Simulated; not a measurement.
Independent-particle absorption of ZnSe (P6_3mc, a = 4.048 Å, b = 4.048 Å, c = 6.646 Å, α = 90.00°, β = 90.00°, γ = 120.00°), no local fields or excitons, 0.1 eV broadening. All numbers below come from an electronic-structure code, DFT PBE, scalar-relativistic, plane waves, PAW.

Cutoff 420 eV; k points 9×9×4 on the computed 4-atom cell (Γ-centred); Gaussian smearing, width 0.02 eV; no spin polarisation. The spectrum is summed on a 14×14×6 mesh.

```yaml
crystal:
  lattice:
    - [4.04826, 0.00000, 0.00000]
    - [-2.02413, 3.50590, 0.00000]
    - [0.00000, 0.00000, 6.64562]
  atoms:
    - { symbol: Zn, position: [0.33333, 0.66667, 0.00533] }
    - { symbol: Zn, position: [0.66667, 0.33333, 0.50533] }
    - { symbol: Se, position: [0.33333, 0.66667, 0.37967] }
    - { symbol: Se, position: [0.66667, 0.33333, 0.87967] }
```

```json
{"photon energy (eV)": "0.0", "ε2,xx": "0.00"}
{"photon energy (eV)": "0.4", "ε2,xx": "0.00"}
{"photon energy (eV)": "0.8", "ε2,xx": "0.00"}
{"photon energy (eV)": "1.2", "ε2,xx": "0.28"}
{"photon energy (eV)": "1.4", "ε2,xx": "0.91"}
{"photon energy (eV)": "1.8", "ε2,xx": "1.30"}
{"photon energy (eV)": "2.2", "ε2,xx": "1.50"}
{"photon energy (eV)": "2.6", "ε2,xx": "1.74"}
{"photon energy (eV)": "3.0", "ε2,xx": "2.22"}
{"photon energy (eV)": "3.4", "ε2,xx": "4.93"}
{"photon energy (eV)": "3.8", "ε2,xx": "6.99"}
{"photon energy (eV)": "4.0", "ε2,xx": "8.56"}
{"photon energy (eV)": "4.4", "ε2,xx": "9.94"}
{"photon energy (eV)": "4.8", "ε2,xx": "9.97"}
{"photon energy (eV)": "5.2", "ε2,xx": "12.73"}
{"photon energy (eV)": "5.6", "ε2,xx": "6.37"}
{"photon energy (eV)": "6.0", "ε2,xx": "8.18"}
{"photon energy (eV)": "6.4", "ε2,xx": "13.03"}
{"photon energy (eV)": "6.6", "ε2,xx": "8.82"}
{"photon energy (eV)": "7.0", "ε2,xx": "7.53"}
{"photon energy (eV)": "7.4", "ε2,xx": "5.87"}
{"photon energy (eV)": "7.8", "ε2,xx": "5.81"}
{"photon energy (eV)": "8.2", "ε2,xx": "4.36"}
{"photon energy (eV)": "8.6", "ε2,xx": "3.15"}
{"photon energy (eV)": "9.0", "ε2,xx": "2.84"}
{"photon energy (eV)": "9.2", "ε2,xx": "2.86"}
{"photon energy (eV)": "9.6", "ε2,xx": "2.77"}
{"photon energy (eV)": "10.0", "ε2,xx": "2.35"}
{"photon energy (eV)": "10.4", "ε2,xx": "1.65"}
{"photon energy (eV)": "10.8", "ε2,xx": "1.30"}
{"photon energy (eV)": "11.2", "ε2,xx": "1.24"}
{"photon energy (eV)": "11.6", "ε2,xx": "1.11"}
{"photon energy (eV)": "11.8", "ε2,xx": "0.97"}
{"photon energy (eV)": "12.2", "ε2,xx": "0.88"}
{"photon energy (eV)": "12.6", "ε2,xx": "0.85"}
{"photon energy (eV)": "13.0", "ε2,xx": "0.79"}
```

The strongest peak lies near 6.4 eV. ε∞ (xx, yy, zz) = 7.6, 7.6, 7.7.

This wurtzite form isn't the usual stable structure of the compound.

Cost: 1 run of about 4.7 core-minutes, on Intel Xeon Platinum 8259CL (Skylake/Cascade Lake) (shared hosts).